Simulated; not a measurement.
Random displacements in InP

Method: DFT PBE, scalar-relativistic, plane waves, PAW. Cutoff 420 eV, Γ-centred 6×6×6 k-points, Gaussian smearing of 0.05 eV. No spin polarisation. Energies are free energies at this smearing, counted from the undisturbed cell; pressure is positive in compression.

Reference structure (relaxed at this level):

```
In P
1.0
     5.96007    0.00000    0.00000
     0.00000   -5.96007    0.00000
     0.00000    0.00000   -5.96007
In P
4 4
Direct
  0.00000 0.50000 0.50000
  0.50000 0.00000 0.50000
  0.50000 0.50000 0.00000
  0.00000 0.00000 0.00000
  0.75000 0.75000 0.75000
  0.25000 0.25000 0.75000
  0.25000 0.75000 0.25000
  0.75000 0.25000 0.25000
```

The atoms are displaced (Å, in the unstrained cell):

| atom | ux | uy | uz |
| --- | --- | --- | --- |
| In1 | 0.630 | 0.432 | -0.172 |
| In2 | -0.165 | -0.335 | 0.153 |
| In3 | -0.393 | 0.056 | -0.055 |
| In4 | -0.254 | -0.276 | -0.533 |
| P5 | 0.257 | 0.217 | 0.223 |
| P6 | 0.063 | -0.133 | 0.470 |
| P7 | 0.176 | -0.017 | 0.073 |
| P8 | -0.315 | 0.056 | -0.160 |

The cell is not strained.

Task: What are the energy change, the stress and the forces?

Result: ΔE = 2614.7 meV/atom; stress (xx, yy, zz, yz, xz, xy; compression positive) (31.13, 29.16, 26.20, -17.49, -11.17, 24.34) GPa.
| atom | Fx (eV/Å) | Fy | Fz |
| --- | --- | --- | --- |
| In1 | -33.37 | -33.75 | 28.85 |
| In2 | 0.26 | 8.23 | -1.81 |
| In3 | 3.03 | 1.10 | 2.28 |
| In4 | 2.26 | 3.69 | 3.03 |
| P5 | -0.62 | -0.62 | -0.85 |
| P6 | 28.14 | 29.45 | -32.54 |
| P7 | -2.52 | -1.98 | -1.69 |
| P8 | 2.82 | -6.11 | 2.72 |

Cost: 1 run of about 1.8 core-minutes, on Intel Xeon Processor @ 2.70GHz (shared hosts).